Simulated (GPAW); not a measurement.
Crystal: Ir.

```
CELL_PARAMETERS angstrom
0.00000 1.91560 1.91560
1.91560 0.00000 1.91560
1.91560 1.91560 0.00000
ATOMIC_POSITIONS crystal
Ir 0.00000 0.00000 0.00000
```

- Program: GPAW 26.7.0
- Task: relaxation of cell and atoms
- Functional: PBEsol
- Dispersion: D4
- Potentials or basis: PAW data sets generated in the run's folder for this functional
- Cutoff: 600 eV
- Basis: pw
- k mesh: 12 × 12 × 12
- Occupations: fermi-dirac, width 0.05 eV
- Spin: no spin polarisation

At the start: pressure -7.4 GPa; volume 14.06 Å³/atom.

Question: Where does the relaxation end?

Answer: Over 3 steps the energy falls by 6.1 meV/atom and the volume is 13.80 Å³/atom (-1.9 %); space group Fm-3m (No. 225, to 0.05 Å).

Step by step:
| step | energy change (eV) | largest force (eV/Å) | pressure (GPa) | volume (Å³) |
| --- | --- | --- | --- | --- |
| 1 | 0.0000 | 0.0000 | -7.43 | 14.06 |
| 2 | -0.0047 | 0.0000 | 3.64 | 13.67 |
| 3 | -0.0061 | 0.0000 | -0.10 | 13.80 |

Final structure:
```
Ir
1.0
     0.00000    1.90356    1.90356
     1.90356    0.00000    1.90356
     1.90356    1.90356    0.00000
Ir
1
Cartesian
  0.0000 0.0000 0.0000
```

Caveat: the real-space grid changes only in steps as the cell moves; pairwise dispersion overbinds metals, which lowers pressure and volume.

Time and hardware: the PBEsol+D4 cell relaxation behind this needed 25 s (wall time) on one thread of Arm Neoverse V2. The host was shared with other jobs.
